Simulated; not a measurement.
A relaxation computed with an electronic-structure code, from input to last step.

```yaml
crystal:
  lattice:
    - [3.7678193503, 0.0, 0.0]
    - [-1.8839096751, 3.2630272742, 0.0]
    - [0.0, 0.0, 6.3714823027]
  atoms:
    - { symbol: Mg, position: [0.0, 0.0, 0.0] }
    - { symbol: Br, position: [0.3333333333, 0.6666666667, 0.2336689958] }
    - { symbol: Br, position: [0.6666666667, 0.3333333333, 0.7663310042] }
basis:
  ecutwfc: 420
kpoints:
  mp_grid: { grid: [6, 6, 4] }
hamiltonian:
  xc: pbesol
scf:
  occupations: { method: gaussian, width: 0.02 }
output:
  forces: true
  stress: true
  eigenvalues: true
relax:
  adjacent_minimum: "off"
  f_tol: 0.01
  max_steps: 30
  cell: { stress_tol: 0.1, fix: [volume] }
```

```bash
dft run input.yaml --threads 1 --pin off --max-ram 2560MiB --backend cpu --events-out ev --progress --plain --runs-dir out
```

Theory: DFT PBEsol, scalar-relativistic, plane waves, PAW.

The volume is held at 0.94 times that of the relaxed cell.

Of 5 frames 4 are shown, positions in Å and forces in eV/Å; the SCF threshold varies from step to step. Steps run on the plane waves of an earlier cell, with a Pulay correction in the pressure. The basis is chosen afresh for the last frame, the zero of the energies, and at times for earlier ones too; energy and pressure step there, also at an unchanged geometry.

```xyz
3
Lattice="3.7678 0.0000 0.0000 -1.8839 3.2630 0.0000 0.0000 0.0000 6.3715" Properties=species:S:1:pos:R:3:forces:R:3 pbc="T T T" step=1 free_energy_over_end_meV_per_atom=2.69 pressure_GPa=1.58
Mg    0.0000    0.0000    0.0000    0.0000    0.0000    0.0000
Br    0.0000    2.1754    1.4888    0.0000    0.0000    0.1886
Br    1.8839    1.0877    4.8827    0.0000    0.0000   -0.1886
3
Lattice="3.7794 0.0000 0.0000 -1.8897 3.2731 0.0000 0.0000 0.0000 6.3324" Properties=species:S:1:pos:R:3:forces:R:3 pbc="T T T" step=2 free_energy_over_end_meV_per_atom=1.23 pressure_GPa=0.30
Mg    0.0000    0.0000    0.0000    0.0000    0.0000    0.0000
Br    0.0000    2.1821    1.5331    0.0000    0.0000   -0.1304
Br    1.8897    1.0910    4.7993    0.0000    0.0000    0.1304
3
Lattice="3.7891 0.0000 0.0000 -1.8946 3.2815 0.0000 0.0000 0.0000 6.3001" Properties=species:S:1:pos:R:3:forces:R:3 pbc="T T T" step=3 free_energy_over_end_meV_per_atom=0.07 pressure_GPa=0.64
Mg    0.0000    0.0000    0.0000    0.0000    0.0000    0.0000
Br    0.0000    2.1876    1.5098    0.0000    0.0000   -0.0098
Br    1.8946    1.0938    4.7903    0.0000    0.0000    0.0098
3
Lattice="3.7954 0.0000 0.0000 -1.8977 3.2869 0.0000 0.0000 0.0000 6.2793" Properties=species:S:1:pos:R:3:forces:R:3 pbc="T T T" step=5 free_energy_over_end_meV_per_atom=0.00 pressure_GPa=0.62
Mg    0.0000    0.0000    0.0000    0.0000    0.0000    0.0000
Br    0.0000    2.1913    1.5050    0.0000    0.0000    0.0027
Br    1.8977    1.0956    4.7743    0.0000    0.0000   -0.0027
```

Time: 10 s on 1 thread of Arm Neoverse V1, with other jobs on the host, peak memory 0.33 GiB.

The cell holds layers, and where no dispersion correction was added their binding is poorly described.